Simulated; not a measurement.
**CuCl2 under changes of volume**

One of the cells (29.413 Å³/atom); the others are scaled copies at fixed shape and fractional positions:

```
CELL_PARAMETERS angstrom
4.52065 0.00000 0.00000
0.00000 4.52065 0.00000
0.00000 0.00000 4.31771
ATOMIC_POSITIONS crystal
Cu 0.00000 0.00000 0.00000
Cl 0.00000 0.50000 0.00000
Cl 0.50000 0.00000 0.00000
```

Measurements of this composition are mostly on another form, of space group No. 12.

```yaml
Program: an electronic-structure code
Functional: LDA
Potentials_or_basis: all-electron LAPW, scalar-relativistic
Cutoff: 285 eV (chosen from the basis error)
Basis_error_allowed: 0.002 eV/atom
k_mesh: 6 × 6 × 6
Occupations: fermi-dirac, width 0.05 eV
Spin: no spin polarisation
```

| volume (Å³/atom) | energy over the lowest point (meV/atom) | pressure (GPa) |
| --- | --- | --- |
| 27.648 | 0.00 | -1.2 |
| 28.236 | 5.98 | -2.0 |
| 28.824 | ? | ? |
| 29.413 | 25.92 | -3.3 |
| 30.001 | 39.20 | -3.9 |
| 30.589 | 54.33 | -4.3 |
| 31.177 | 71.07 | -4.7 |

**Question.** What does the run at 28.824 Å³/atom give?

**Answer.** Energy over the lowest point 14.74 meV/atom; pressure -2.7 GPa.

Worked out: A Birch-Murnaghan fit of order 3 (a polynomial in V^(-2/3)) to the other rows has its minimum at 26.88 Å³/atom, just outside them, with B0 = V·E''(V) = 47 GPa and B' = 5.1 at fixed shape and positions, which overstates the stiffness. It gives 14.73 meV/atom at 28.824 Å³/atom, against the run's 14.74, and -dE/dV = -2.7 GPa, against -2.7.

Energies are extrapolated to zero smearing.

Caveats: an odd number of electrons without spin polarisation forces a metal; a magnetic or distorted state may lie lower; the run has no spin polarisation.

Timing: 7 timed runs behind this (LDA single point; inputs of 3 atoms) needed 25 to 30 s of wall time each (median 28 s), on 2 threads of Intel Xeon at 2.5 GHz (Skylake/Cascade Lake). Launch command: `dft run input.yaml --threads 2 --pin off --max-ram 6144MiB --backend cpu --events-out ev --progress --plain --runs-dir out`. The hosts were shared, so the times are rough. The program was a development build.
